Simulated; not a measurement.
# GaSe (R3m): notebook

Runs on GaSe. Level: PBEsol. Tasks: relaxation of cell and atoms.

Everything below comes from runs of the program. Logs are shortened: lines on timing, memory, paths and dates and some standing lists are left out, and cuts for length are marked.

**1. The structure**

It takes space group R3m (No. 160, trigonal). Conventional cell: a = 3.774 Å, b = 3.774 Å, c = 26.114 Å, α = 90.00°, β = 90.00°, γ = 120.00°. Around Se (site symmetry 3m) lie 3 Ga at 2.47 Å. Around Se (site symmetry 3m) lie 3 Ga at 2.47 Å. Ga (site symmetry 3m) is surrounded by 1 Ga at 2.44 Å and 3 Se at 2.47 Å. Ga (site symmetry 3m) is surrounded by 1 Ga at 2.44 Å and 3 Se at 2.47 Å.

Measurements of this composition are mostly on another form, of space group No. 187.

**2. Relaxation of cell and atoms, PBEsol**

input.yaml reads:

```yaml
crystal:
  lattice:
    - [1.8870902652, 1.0895120726, 8.7046986292]
    - [-1.8870902652, 1.0895120726, 8.7046986292]
    - [0.0, -2.1790241452, 8.7046986292]
  atoms:
    - { symbol: Se, position: [0.57597467, 0.57597467, 0.57597467] }
    - { symbol: Se, position: [0.75767237, 0.75767237, 0.75767237] }
    - { symbol: Ga, position: [0.95353952, 0.95353952, 0.95353952] }
    - { symbol: Ga, position: [0.04681344, 0.04681344, 0.04681344] }
kpoints:
  mp_grid: { grid: [8, 8, 8] }
scf:
  occupations: { method: fermi_dirac, width: 0.05 }
hamiltonian:
  xc: pbesol
  pseudopotentials: { kind: all_electron, lapw: { basis_error: 0.002 } }
output:
  forces: true
  stress: true
relax:
  f_tol: 0.02
  max_steps: 60
  cell: {}
```

Potentials or basis: all-electron LAPW, scalar-relativistic.

Command:

```sh
> dft run input.yaml --threads 2 --pin off --max-ram 8192MiB --backend cpu --events-out ev --progress --plain --runs-dir out
```

The program printed:

```text
Warning: RAYON_NUM_THREADS=2 ignored (pool sized by the plan → 2); use --threads N
The last accepted step is kept in <dir> (removed where the run ends without a failure and the disk answers)
LAPW: plane waves up to 9.234 Å⁻¹, error target 2.0e-3 eV per atom; small_component_spin mean_spin; Ga in spheres of 1.181 Å, 21 of its electrons in bands, Dirac shells []; Se in spheres of 1.181 Å, 24 of its electrons in bands, Dirac shells [] (how accurate: hamiltonian.pseudopotentials.lapw.basis_error, Limitations)
Engine: dft, x86_64-unknown-linux-gnu
Pseudopotentials: kind: all_electron
Pseudopotential: Se, LAPW, valence charge 24, lapw/all_electron/scalar/gaussian/Se, Koelling and Harmon's equation, gaussian nucleus
Pseudopotential: Ga, LAPW, valence charge 21, lapw/all_electron/scalar/gaussian/Ga, Koelling and Harmon's equation, gaussian nucleus
Functional definition: PBEsol
  exchange = pbesol_x
  correlation = pbesol_c
Crystal: 4 atoms, lattice volume = 107.382 Å³
Basis set: ecut = 324.8565513110039 eV, 1435 PW (Γ), FFT grids on a1−a3, a2−a3, a3, exchange–correlation at level 2
Bands: 54, of which v1, the nominal top of the filled ones, is band 45 counted from 1 (44 counted from 0)
Symmetry: 6 space group operations
Space group: R3m (ITA 160), of the structure as read, at distance tolerance 4.8e-5 Å
k-points: 65 of 512 (time reversal used)
Non-local potential: Se, projectors of the file, none
Non-local potential: Ga, projectors of the file, none
Initial density: superposition of atomic densities (chi_scale 0.1, normalization cell, long waves 73 % of neutral atoms (reshape's long-wave potential 1.73 eV rms, cloud 2.42 Å wide))
Initial wavefunctions: plane waves of lowest kinetic energy (no species holds an atomic orbital)
Functional: x = pbesol(κ = 0.804, μ = 0.12345679012345678), c = pbesol(β = 0.046)
iter 1 solved again at ethr=9.34e-4 eV; its pass at ethr=1.00e-1 eV (dr2=8.40e-1 eV) is discarded
SCF iter   1: F=—  HF=-237884.212496 eV  |F-HF|=—  |Δ(HF+E_count)|=         —  Δρ=2.52e-2  dr2=8.42e-1  ethr=9.34e-4  ⟨swp⟩=2.0  Hψ=21780  notcnv=0
preconditioner: auto → Resta (q_TF=auto, 2.649 Å⁻¹)  ε∞=3.0  [insulator: Δε(μ)=1.467 eV  Ē_g=15.447 eV  σ=0.050 eV  W_gap=1.00  n_scr=36 (ndim 8)  ℏωp=22.1 eV  f_vac=0.221  D(μ)=0.00/eV (n_scr^D=0)  ε∞_Penn≈3.0]
SCF iter   2: F=—  HF=-237883.986703 eV  |F-HF|=—  |Δ(HF+E_count)|=   2.26e-1  Δρ=1.34e-2  dr2=2.50e-1  ethr=9.34e-4  ⟨swp⟩=2.0  Hψ=10206  notcnv=0
SCF iter   3: F=—  HF=-237883.944678 eV  |F-HF|=—  |Δ(HF+E_count)|=   4.20e-2  Δρ=6.19e-3  dr2=5.73e-2  ethr=2.78e-4  ⟨swp⟩=2.1  Hψ=10212  notcnv=0
iter 4 solved again at ethr=5.64e-6 eV; its pass at ethr=6.37e-5 eV (dr2=5.08e-3 eV) is discarded
SCF iter   4: F=—  HF=-237883.923462 eV  |F-HF|=—  |Δ(HF+E_count)|=   2.12e-2  Δρ=1.66e-3  dr2=5.07e-3  ethr=5.64e-6  ⟨swp⟩=2.0  Hψ=17248  notcnv=0
SCF iter   5: F=—  HF=-237883.924500 eV  |F-HF|=—  |Δ(HF+E_count)|=         —  Δρ=4.97e-4  dr2=5.13e-4  ethr=5.64e-6  ⟨swp⟩=3.0  Hψ=9811  notcnv=0
the basis was enlarged: its passes take 150.1 KiB over the memory plan, 2 of 2 planned eigensolver slots
SCF iter   6: F=—  HF=-237883.924681 eV  |F-HF|=—  |Δ(HF+E_count)|=   1.80e-4  Δρ=2.59e-4  dr2=1.01e-4  ethr=5.71e-7  ⟨swp⟩=3.0  Hψ=9947  notcnv=0
SCF iter   7: F=—  HF=-237883.924833 eV  |F-HF|=—  |Δ(HF+E_count)|=   1.52e-4  Δρ=8.23e-5  dr2=1.10e-5  ethr=1.12e-7  ⟨swp⟩=3.0  Hψ=10106  notcnv=0
SCF iter   8: F=—  HF=-237883.924854 eV  |F-HF|=—  |Δ(HF+E_count)|=   2.04e-5  Δρ=2.97e-5  dr2=1.83e-6  ethr=1.22e-8  ⟨swp⟩=3.0  Hψ=10052  notcnv=0
SCF iter   9: F=—  HF=-237883.924858 eV  |F-HF|=—  |Δ(HF+E_count)|=   4.07e-6  Δρ=9.88e-6  dr2=1.93e-7  ethr=2.03e-9  ⟨swp⟩=3.0  Hψ=10206  notcnv=0
SCF iter  10: F=-237883.924858 eV  HF=-237883.924858 eV  |F-HF|=1.14e-7  |Δ(HF+E_count)|=   7.54e-7  Δρ=4.07e-6  dr2=3.49e-8  ethr=2.15e-10  ⟨swp⟩=3.0  Hψ=10183  notcnv=0
SCF 1 converged in 10 iterations: F = -237883.924858 eV  dr2 = 3.49e-8
relax step   1: F+E_penalty+E_count = -237883.92485845 eV  Δ(F+E_penalty+E_count) = +0.000e0 eV  max|allowed force component| = 5.090e-2 eV/Å  Δτ_max = 0.0000 Å  P = -0.536 GPa  Ω = 107.382 Å³  (10 SCF iters, accepted)
Crystal: 4 atoms, lattice volume = 104.212 Å³
Basis set: ecut = 331.4098675714054 eV, 1435 PW (Γ), FFT grids on a1−a3, a2−a3, a3, exchange–correlation at level 2
Initial density: handed on by an earlier stage of this run
Initial wavefunctions: those handed on with the density
iter 1 solved again at ethr=9.90e-6 eV; its pass at ethr=1.00e-1 eV (dr2=8.91e-3 eV) is discarded
SCF iter   1: F=—  HF=-237883.931315 eV  |F-HF|=—  |Δ(HF+E_count)|=         —  Δρ=1.67e-3  dr2=8.22e-3  ethr=9.90e-6  ⟨swp⟩=4.0  Hψ=19201  notcnv=0
preconditioner: auto → Resta (q_TF=auto, 2.662 Å⁻¹)  ε∞=3.0  [insulator: Δε(μ)=1.455 eV  Ē_g=15.758 eV  σ=0.050 eV  W_gap=1.00  n_scr=36 (ndim 8)  ℏωp=22.4 eV  f_vac=0.262  D(μ)=0.00/eV (n_scr^D=0)  ε∞_Penn≈3.0]
SCF iter   2: F=—  HF=-237883.929697 eV  |F-HF|=—  |Δ(HF+E_count)|=   1.62e-3  Δρ=8.47e-4  dr2=1.05e-3  ethr=9.13e-6  ⟨swp⟩=2.3  Hψ=9637  notcnv=0
SCF iter   3: F=—  HF=-237883.929473 eV  |F-HF|=—  |Δ(HF+E_count)|=   2.24e-4  Δρ=3.40e-4  dr2=2.02e-4  ethr=1.17e-6  ⟨swp⟩=2.9  Hψ=9701  notcnv=0
iter 4 solved again at ethr=2.16e-8 eV; its pass at ethr=2.25e-7 eV (dr2=1.95e-5 eV) is discarded
SCF iter   4: F=—  HF=-237883.929445 eV  |F-HF|=—  |Δ(HF+E_count)|=   2.80e-5  Δρ=8.84e-5  dr2=1.94e-5  ethr=2.16e-8  ⟨swp⟩=2.0  Hψ=17032  notcnv=0
SCF iter   5: F=—  HF=-237883.929447 eV  |F-HF|=—  |Δ(HF+E_count)|=   2.07e-6  Δρ=3.34e-5  dr2=2.02e-6  ethr=2.16e-8  ⟨swp⟩=3.0  Hψ=9811  notcnv=0
SCF iter   6: F=—  HF=-237883.929447 eV  |F-HF|=—  |Δ(HF+E_count)|=   1.68e-7  Δρ=1.59e-5  dr2=4.10e-7  ethr=2.24e-9  ⟨swp⟩=3.0  Hψ=9978  notcnv=0
SCF iter   7: F=—  HF=-237883.929447 eV  |F-HF|=—  |Δ(HF+E_count)|=   4.98e-7  Δρ=7.65e-6  dr2=9.21e-8  ethr=4.56e-10  ⟨swp⟩=3.0  Hψ=10043  notcnv=0
SCF iter   8: F=-237883.929447 eV  HF=-237883.929447 eV  |F-HF|=3.47e-8  |Δ(HF+E_count)|=   1.43e-7  Δρ=2.53e-6  dr2=9.82e-9  ethr=1.02e-10  ⟨swp⟩=3.0  Hψ=10161  notcnv=0
SCF 2 converged in 8 iterations: F = -237883.929447 eV  dr2 = 9.82e-9
relax step   2: F+E_penalty+E_count = -237883.92944738 eV  Δ(F+E_penalty+E_count) = -4.589e-3 eV  max|allowed force component| = 9.983e-2 eV/Å  Δτ_max = 0.0553 Å  P = -0.170 GPa  Ω = 104.212 Å³  (8 SCF iters, accepted)
Crystal: 4 atoms, lattice volume = 104.141 Å³
Basis set: ecut = 331.5611561765828 eV, 1435 PW (Γ), FFT grids on a1−a3, a2−a3, a3, exchange–correlation at level 2
iter 1 solved again at ethr=2.04e-7 eV; its pass at ethr=1.00e-1 eV (dr2=1.84e-4 eV) is discarded
SCF iter   1: F=—  HF=-237883.932477 eV  |F-HF|=—  |Δ(HF+E_count)|=         —  Δρ=3.56e-4  dr2=2.36e-4  ethr=2.04e-7  ⟨swp⟩=4.5  Hψ=21546  notcnv=0
[... 62 lines left out ...]
relax step   7: F+E_penalty+E_count = -237883.93841022 eV  Δ(F+E_penalty+E_count) = -5.083e-4 eV  max|allowed force component| = 2.148e-3 eV/Å  Δτ_max = 0.0211 Å  P = -0.005 GPa  Ω = 99.740 Å³  (6 SCF iters, accepted)
Crystal: 4 atoms, lattice volume = 99.415 Å³
Basis set: ecut = 341.98831359640036 eV, 1435 PW (Γ), FFT grids on a1−a3, a2−a3, a3, exchange–correlation at level 2
iter 1 solved again at ethr=2.45e-7 eV; its pass at ethr=1.00e-1 eV (dr2=2.20e-4 eV) is discarded
SCF iter   1: F=—  HF=-237883.938487 eV  |F-HF|=—  |Δ(HF+E_count)|=         —  Δρ=2.45e-4  dr2=2.42e-4  ethr=2.45e-7  ⟨swp⟩=4.3  Hψ=20823  notcnv=0
preconditioner: auto → Resta (q_TF=auto, 2.683 Å⁻¹)  ε∞=3.1  [insulator: Δε(μ)=1.032 eV  Ē_g=15.826 eV  σ=0.050 eV  W_gap=1.00  n_scr=36 (ndim 8)  ℏωp=23.0 eV  f_vac=0.233  D(μ)=0.00/eV (n_scr^D=0)  ε∞_Penn≈3.1]
iter 2 solved again at ethr=1.33e-8 eV; its pass at ethr=2.45e-7 eV (dr2=1.19e-5 eV) is discarded
SCF iter   2: F=—  HF=-237883.938447 eV  |F-HF|=—  |Δ(HF+E_count)|=   4.06e-5  Δρ=1.06e-4  dr2=1.19e-5  ethr=1.33e-8  ⟨swp⟩=2.0  Hψ=16786  notcnv=0
SCF iter   3: F=—  HF=-237883.938446 eV  |F-HF|=—  |Δ(HF+E_count)|=   2.93e-7  Δρ=5.01e-5  dr2=2.45e-6  ethr=1.32e-8  ⟨swp⟩=2.0  Hψ=9622  notcnv=0
SCF iter   4: F=—  HF=-237883.938447 eV  |F-HF|=—  |Δ(HF+E_count)|=   6.28e-7  Δρ=1.31e-5  dr2=2.65e-7  ethr=2.72e-9  ⟨swp⟩=2.8  Hψ=9703  notcnv=0
SCF iter   5: F=-237883.938447 eV  HF=-237883.938447 eV  |F-HF|=2.55e-8  |Δ(HF+E_count)|=   1.15e-7  Δρ=4.60e-6  dr2=3.57e-8  ethr=2.94e-10  ⟨swp⟩=3.0  Hψ=9922  notcnv=0
SCF 8 converged in 5 iterations: F = -237883.938447 eV  dr2 = 3.57e-8
relax step   8: F+E_penalty+E_count = -237883.93844703 eV  Δ(F+E_penalty+E_count) = -3.681e-5 eV  max|allowed force component| = 1.091e-3 eV/Å  Δτ_max = 0.0086 Å  P = +0.004 GPa  Ω = 99.415 Å³  (5 SCF iters, accepted)
Basis set: ecut = 341.98831359640036 eV, 1423 PW (Γ), FFT grids on a1−a3, a2−a3, a3, exchange–correlation at level 2
iter 1 solved again at ethr=5.86e-11 eV; its pass at ethr=1.00e-1 eV (dr2=5.28e-8 eV) is discarded
SCF iter   1: F=—  HF=-237883.938582 eV  |F-HF|=—  |Δ(HF+E_count)|=         —  Δρ=1.21e-5  dr2=4.18e-8  ethr=5.86e-11  ⟨swp⟩=7.2  Hψ=24822  notcnv=0  reapply=8
preconditioner: auto → Resta (q_TF=auto, 2.683 Å⁻¹)  ε∞=3.1  [insulator: Δε(μ)=1.033 eV  Ē_g=15.828 eV  σ=0.050 eV  W_gap=1.00  n_scr=36 (ndim 8)  ℏωp=23.0 eV  f_vac=0.232  D(μ)=0.00/eV (n_scr^D=0)  ε∞_Penn≈3.1]
SCF iter   2: F=-237883.938583 eV  HF=-237883.938583 eV  |F-HF|=4.27e-7  |Δ(HF+E_count)|=   1.18e-6  Δρ=6.27e-6  dr2=1.95e-8  ethr=4.65e-11  ⟨swp⟩=3.0  Hψ=9830  notcnv=0
SCF 9 converged in 2 iterations: F = -237883.938583 eV  dr2 = 1.95e-8
relax step   9: F+E_penalty+E_count = -237883.93858326 eV  Δ(F+E_penalty+E_count) = -1.362e-4 eV  max|allowed force component| = 1.041e-3 eV/Å  Δτ_max = 0.0000 Å  P = +0.003 GPa  Ω = 99.415 Å³  stress off target by 1.08e-2 GPa  SCF on the basis re-selected at this cell (its energy is not comparable with the rows above)  (2 SCF iters)
basis re-selected at this cell: Δ(F+E_penalty+E_count) = -1.362e-4 eV, ΔP = -0.000 GPa vs the last step (what re-selecting the basis moved, after the strain that the cell walked since its last selection, with what the two solves' SCF thresholds leave and, on support functions, any second-order correction that the steps lacked; it is no measure of the basis error at this ecutwfc). This SCF's stress stands 1.08e-2 GPa from its target on what of the cell is left free (relax.cell.stress_tol is 5.00e-2 GPa) and its largest allowed force component is 1.04e-3 eV/Å (relax.f_tol is 2.00e-2 eV/Å): within both
SCF converged after 2 iterations
Free energy (F): -237883.938583 eV
Harris-Foulkes:  -237883.938583 eV  (|F-HF|=4.27e-7)
Internal energy: -237883.938583 eV  (E = F + TS)
E sigma→0 (E₀):  -237883.938583 eV
Entropy (-TS):   -0.000000 eV (-0.000 meV/atom)
Fermi energy:    8.539361 eV
--- Per-component energies (eV) ---
  E_band       = -4931.902209
  E_kinetic    = 243070.762935
  E_xc         = -8738.323134
  E_electrostatic = -472216.378384  (all electrons and nuclei)
  E_smearing   = -0.000000  (= −TS)
  E_closure    = 0.000000  (closes the sum)
  E_atoms      = -237867.346055  (free atoms, spherical and without spin; not in F)
  Σ components = -237883.938583   (vs F -237883.938583, Δ=0.00e0)
  Basis errors (estimates in eV, not in F): energy 8.0e-4 per atom: plane waves 7.3e-4 (4.4e-4 summed), levels above the bands 2.0e-64, relativity 3.9e-8, radial functions 6.7e-5, core shells 1.4e-9; eigenvalues (radial functions only) 4.8e-7; not estimated: angular momenta, meshes, grids; target (lapw.basis_error) 2.0e-3; muffin-tin radii Ga 1.151 Å, Se 1.151 Å
--- Forces (eV/Å), atoms counted from 1 ---
  atom   1  Se     0.00000000     0.00000000     0.00087362
  atom   2  Se     0.00000000     0.00000000    -0.00104212
  atom   3  Ga    -0.00000000    -0.00000000    -0.00015853
  atom   4  Ga    -0.00000000    -0.00000000     0.00032381
  max |Σ_I F_I| component: 3.21e-6 eV/Å
--- Stress (GPa, compression-positive) ---
        0.010354      -0.000000      -0.000000
       -0.000000       0.010354      -0.000000
        0.000000      -0.000000      -0.010845
  P = ⅓ Tr σ = 0.0033 GPa (0.033 kbar)
--- Relaxed structure (8 steps of the walk, 8 accepted, 1 SCFs on fresh bases) ---
  F+E_penalty+E_count = -237883.93858326 eV   max|allowed force component| = 1.041e-3 eV/Å   (the final SCF, on the basis selected at the relaxed cell)
  cell:  # Å, volume = 99.4146 Å³
    - [1.8739756494350128, 1.0819403456561076, 8.172063779048464]
    - [-1.8739756494350128, 1.0819403456561076, 8.172063779048464]
    - [4.849941920586083e-34, -2.1638806913122153, 8.172063779048464]
  atoms:
    - { symbol: Se, position: [0.5694477761837811, 0.5694477761837811, 0.5694477761837811] }
    - { symbol: Se, position: [0.764207150694574, 0.764207150694574, 0.764207150694574] }
    - { symbol: Ga, position: [0.9505682778094339, 0.9505682778094339, 0.9505682778094339] }
    - { symbol: Ga, position: [0.049776795312210805, 0.049776795312210805, 0.049776795312210805] }
```

Run time: 25 min. Hardware: 2 threads of AMD EPYC, shared host; peak memory 0.88 GiB.

Results:

```
Free energy                            : -237883.9386 eV
Relaxed volume                         : 24.85 Å³/atom
Relaxed cell                           : a = 8.454 Å, b = 8.454 Å, c = 8.454 Å, α = 25.61°, β = 25.61°, γ = 25.61°
Space group after relaxing (to 0.05 Å) : R3m (No. 160)
Energy gained by relaxing              : 3.4 meV/atom
Ionic steps                            : 9
Pressure after relaxing                : 0.0 GPa
Band gap on the k mesh                 : 1.03 eV
```

The path:
```csv
step,energy change (eV),largest force (eV/Å),volume (Å³)
1,0.0000,0.0509,107.38
2,-0.0046,0.0998,104.21
3,-0.0075,0.0086,104.14
4,-0.0099,0.0378,102.88
5,-0.0113,0.0905,98.11
6,-0.0130,0.0360,100.59
7,-0.0136,0.0021,99.74
8,-0.0136,0.0011,99.41
9,-0.0137,0.0010,99.41
```

Final structure:
```cif
data_structure
_symmetry_space_group_name_H-M 'P 1'
_symmetry_Int_Tables_number 1
_cell_length_a 8.4537
_cell_length_b 8.4537
_cell_length_c 8.4537
_cell_angle_alpha 25.615
_cell_angle_beta 25.615
_cell_angle_gamma 25.615
_cell_volume 99.41
loop_
_atom_site_label
_atom_site_type_symbol
_atom_site_fract_x
_atom_site_fract_y
_atom_site_fract_z
_atom_site_occupancy
Se1 Se 0.56945 0.56945 0.56945 1
Se2 Se 0.76421 0.76421 0.76421 1
Ga1 Ga 0.95057 0.95057 0.95057 1
Ga2 Ga 0.04978 0.04978 0.04978 1
```

**3. Relaxation of cell and atoms, PBEsol, target pressure 5 GPa, at which the enthalpy is minimised**

input.yaml, as its differences from that of step 2:

```diff
@@ -23,2 +23,2 @@
   max_steps: 60
-  cell: {}
+  cell: { p_target: 5 }
```

Potentials or basis: all-electron LAPW, scalar-relativistic.

Command:

```sh
> dft run input.yaml --threads 2 --pin off --max-ram 8192MiB --backend cpu --events-out ev --progress --plain --runs-dir out
```

Run time: 20 min. Hardware: 2 threads of AMD EPYC, shared host; peak memory 0.84 GiB.

Results (log left out):

```
Free energy                                            : -237883.7893 eV
Relaxed volume                                         : 21.64 Å³/atom
Relaxed cell                                           : a = 7.759 Å, b = 7.759 Å, c = 7.759 Å, α = 27.27°, β = 27.27°, γ = 27.27°
Space group after relaxing (to 0.05 Å)                 : R3m (No. 160)
Energy change on relaxing (the enthalpy is what falls) : +33.9 meV/atom
Ionic steps                                            : 8
Pressure after relaxing                                : 5.0 GPa
Band gap on the k mesh                                 : 0.57 eV
```

The path:
```csv
step,energy change (eV),largest force (eV/Å),volume (Å³)
1,0.0000,0.0509,107.38
2,0.0867,0.2275,93.65
3,0.1234,0.1299,88.60
4,0.1782,0.0833,85.35
5,0.1292,0.0255,86.81
6,0.1353,0.0281,86.61
7,0.1364,0.0013,86.57
8,0.1355,0.0010,86.57
```

Final structure:
```yaml
crystal:
  lattice:
    - [1.82951, 1.05627, 7.46638]
    - [-1.82951, 1.05627, 7.46638]
    - [0.00000, -2.11254, 7.46638]
  atoms:
    - { symbol: Se, position: [0.56073, 0.56073, 0.56073] }
    - { symbol: Se, position: [0.77280, 0.77280, 0.77280] }
    - { symbol: Ga, position: [0.94702, 0.94702, 0.94702] }
    - { symbol: Ga, position: [0.05345, 0.05345, 0.05345] }
```

Caveat: the volume moved by over 15 %. A k mesh can miss the band edges.
